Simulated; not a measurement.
**Ni on a Ga site in GaP**

Level of theory: DFT PBE, scalar-relativistic, plane waves, PAW. (420 eV cutoff, 2×2×2 k-mesh, shifted by half a step, Gaussian smearing of 0.01 eV, collinear spin)

Host crystal, relaxed:

```yaml
crystal:
  lattice:
    - [3.88110, 0.00000, 0.00000]
    - [-1.94055, 3.36113, 0.00000]
    - [0.00000, 0.00000, 6.39383]
  atoms:
    - { symbol: Ga, position: [0.66667, 0.33333, 0.49995] }
    - { symbol: Ga, position: [0.33333, 0.66667, 0.99995] }
    - { symbol: P, position: [0.66667, 0.33333, 0.87405] }
    - { symbol: P, position: [0.33333, 0.66667, 0.37405] }
```

Supercell of 48 atoms, rows in host cell vectors: -2 0 -1; 2 2 -1; 0 -2 -1. Atoms relax at the host's cell, keeping the symmetry that the supercell leaves at the site. The cell is small, so energies carry finite-size errors of tenths of an eV. The host's Kohn–Sham gap is 1.29 eV.

Defect: Ni on a Ga site at (0.667, 0.333, 0.500) of the host cell, charge 0.

(1) Give the relaxed supercell.

Results:

(1)
```
CELL_PARAMETERS angstrom
-7.76219 0.00000 -6.39383
3.88110 6.72226 -6.39383
3.88110 -6.72226 -6.39383
ATOMIC_POSITIONS crystal
Ni 0.50019 0.33352 0.66686
Ga 0.16640 0.99973 0.33307
Ga 0.33546 0.16820 0.99795
Ga 0.83129 0.16879 0.50153
Ga 0.33487 0.66462 0.50212
Ga 0.99992 0.33336 0.16667
Ga 0.66483 0.00254 0.83240
Ga 0.50003 0.83334 0.16658
Ga 0.16921 0.49907 0.83149
Ga 0.00001 0.83325 0.66669
Ga 0.66573 0.49816 0.33588
Ga 0.83329 0.66663 0.99996
Ga 0.49919 0.16779 0.33628
Ga 0.16715 0.83339 0.99967
Ga 0.33445 0.00295 0.66585
Ga 0.83300 0.00049 0.16672
Ga 0.33318 0.50005 0.16708
Ga 0.00042 0.16651 0.83339
Ga 0.66672 0.83375 0.49984
Ga 0.49900 0.66435 0.83154
Ga 0.16962 0.33252 0.50112
Ga 0.00006 0.66634 0.33382
Ga 0.66487 0.33233 0.99768
Ga 0.83101 0.49820 0.66567
P 0.38167 0.21500 0.54834
P 0.04177 0.87510 0.20843
P 0.20926 0.04232 0.87547
P 0.70880 0.04259 0.37566
P 0.20899 0.54213 0.37593
P 0.87468 0.20884 0.04156
P 0.54156 0.87470 0.70850
P 0.37551 0.70823 0.04135
P 0.04137 0.37517 0.70823
P 0.87490 0.70801 0.54217
P 0.54183 0.37489 0.20804
P 0.70886 0.54219 0.87552
P 0.69828 0.37323 0.54795
P 0.37571 0.04295 0.20871
P 0.53990 0.21462 0.86495
P 0.04204 0.20904 0.37629
P 0.54216 0.70838 0.37528
P 0.20862 0.37550 0.04172
P 0.87505 0.04195 0.70883
P 0.70838 0.87643 0.04145
P 0.38129 0.53161 0.70656
P 0.20962 0.87538 0.54237
P 0.87479 0.54171 0.20977
P 0.04310 0.70812 0.87505
```
Around the defect: 3 P at 2.26 Å, 1 P at 2.27 Å. The run ended with a moment of 3.00 μB, which may not be the ground spin state.

Wall-clock times with 48 atoms in the input, where recorded: PBE single point, 19 s; PBE relaxation (2 runs), 6.2 to 14 min each. They ran on 4 threads of Arm Neoverse V2. Launch command: `dft run input.yaml --threads 4 --pin off --max-ram 10240MiB --backend cpu --events-out ev --progress --plain --runs-dir out`. Each time covers all that its run computed. The machines were shared, so the times are rough. The program was a development build.
